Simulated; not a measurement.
LuAs:

```xyz
2
Lattice="0.0000 2.8382 2.8382 2.8382 0.0000 2.8382 2.8382 2.8382 0.0000" Properties=species:S:1:pos:R:3 pbc="T T T"
Lu    2.8382    2.8382    2.8382
As    0.0000    0.0000    0.0000
```

The cell is a database's computed one.

| Item | Value |
| --- | --- |
| Program | unnamed code |
| Task | relaxation of cell and atoms |
| Functional | PBEsol |
| Potentials or basis | built-in PAW |
| Cutoff | 420 eV (not typed: the program's choice for these potentials) |
| k mesh | 8 × 8 × 8 |
| Occupations | fermi-dirac, width 0.05 eV |
| Spin | no spin polarisation |

At the start: volume 22.86 Å³/atom.

Problem. Where does the relaxation end?

Solution. It ends after 4 steps and the volume is 22.08 Å³/atom (-3.4 %); space group Fm-3m (No. 225, to 0.05 Å).

Step by step:
```
step  energy change (eV)  largest force (eV/Å)  volume (Å³)
   1              0.0000                0.0000        45.73
   2             -0.0144                0.0000        44.26
   3             -0.0144                0.0000        44.16
   4             -0.0141                0.0000        44.16
```

Final structure:
```
Lu As
1.0
     0.00000    2.80551    2.80551
     2.80551    0.00000    2.80551
     2.80551    2.80551    0.00000
Lu As
1 1
Direct
  0.50000 0.50000 0.50000
  0.00000 0.00000 0.00000
```

Caveat: the plane-wave basis is chosen anew once the cell has moved, so the energies of steps on either side of that aren't comparable; the PAW data sets come from PBE, with cores solved anew for the run's functional, which leaves a small shift of forces and pressure.

Time and hardware: the PBEsol cell relaxation behind this (2 atoms in its input) took 5.6 s on 2 threads of Arm Neoverse V1, with a peak memory of 0.35 GiB. Launch command: `dft run input.yaml --threads 2 --pin off --max-ram 5632MiB --backend cpu --events-out ev --progress --plain --runs-dir out`. The host was shared, so the time is rough. The program was a development build.
